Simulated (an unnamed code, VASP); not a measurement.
VH2 in VASP and in the unnamed code

```
V H
1.0
     0.00000    2.10506    2.10506
     2.10506    0.00000    2.10506
     2.10506    2.10506    0.00000
V H
1 2
Direct
  0.00000 0.00000 0.00000
  0.25000 0.25000 0.25000
  0.75000 0.75000 0.75000
```

Alike in both runs: functional PBE; k mesh 16 × 16 × 16; occupations gaussian, width 0.1 eV; no spin polarisation.

The unnamed code relaxed the structure, and its values are those at the end. VASP's run is a single point on that final structure, the one shown.

|  | VASP | unnamed code |
| --- | --- | --- |
| version | VASP 6.6.1 | unnamed code |
| potentials or method | VASP PAW PBE potentials, release 64 (V_sv, H) | scalar-relativistic, plane waves, PAW |
| plane-wave cutoff (eV) | 520 | 420 |
| valence electrons in the cell | 15 | 15 |

VASP gave:

* gap on the k mesh at the Fermi level (eV): none
* pressure (GPa): 0.1

Q: Estimate the unnamed code's values.

A: gap on the k mesh at the Fermi level (eV): none; pressure (GPa): 0.0.

A gap of «none» marks a metal or a gap that the smearing closes.

How long it took:

- unnamed code: 5.6 s of wall time on 1 thread of an AMD EPYC 9R45 (Zen 5), started by `dft run input.yaml --threads 1 --pin off --max-ram 2560MiB --backend cpu --events-out ev --progress --plain --runs-dir out`.

Each time is that of a single run on a shared host, so it is rough. The unnamed code's time covers its whole relaxation, of 5 steps. The unnamed code was a development build.
